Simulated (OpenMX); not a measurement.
Crystal: SmS.

```
Sm S
1.0
     0.00000    2.94000    2.94000
     2.94000    0.00000    2.94000
     2.94000    2.94000    0.00000
Sm S
1 1
Direct
  0.50000 0.50000 0.50000
  0.00000 0.00000 0.00000
```

| Item | Value |
| --- | --- |
| Program | OpenMX 3.8.5 |
| Task | single point |
| Functional | PBE |
| Potentials or basis | OpenMX 2013 PBE set, Sm8.0-s3p2d2f1, S7.0-s2p2d1f1, grid cutoff 400 Ry |
| k mesh | 9 × 9 × 9 |
| Occupations | fermi-dirac, width 0.05 eV |
| Spin | collinear spin, ferromagnetic start |
| Starting moments | [5.0, 0.0] μB |

On this cell: pressure 0.4 GPa; largest force zero by symmetry; net moment 5.98 μB per cell; site moments Sm +6.06; S -0.07 μB; band gap on the k mesh none (metal or under the smearing width).

The same run follows on a disturbed copy (atoms moved at random, drawn with an rms of 0.05 Å):

```xyz
2
Lattice="0.0000 2.9400 2.9400 2.9400 0.0000 2.9400 2.9400 2.9400 0.0000" Properties=species:S:1:pos:R:3 pbc="T T T"
Sm    2.9647    2.9360    2.9484
S     0.0196   -0.0240   -0.0313
```

What does the disturbed cell give?

The energy (extrapolated to zero smearing) moves by +1.9 meV/atom; pressure 0.4 GPa; largest force 0.175 eV/Å; net moment 5.99 μB per cell; site moments Sm +6.06; S -0.07 μB; band gap on the k mesh none (metal or under the smearing width).

Forces in eV/Å, atoms in the order of the input:
```
Sm  -0.021 -0.076 -0.157
S    0.018  0.077  0.154
```

Caveats: the magnetic or orbital state may not be the lowest; spin-orbit coupling is left out, which moves the levels of the heavy elements; the basis of atomic orbitals isn't converged, which shifts pressures, moduli and gaps; without U or exact exchange the f levels are misplaced, which can close gaps and shift moments and volumes.

Of two timed runs behind this (PBE single point; inputs of 2 atoms), the shorter took 5.8 min of wall time and the longer 6.5 min, on one thread of Arm Neoverse V2. Launch command: `openmx SmS.dat -nt 1 > SmS.std`. The hosts were shared with other jobs.
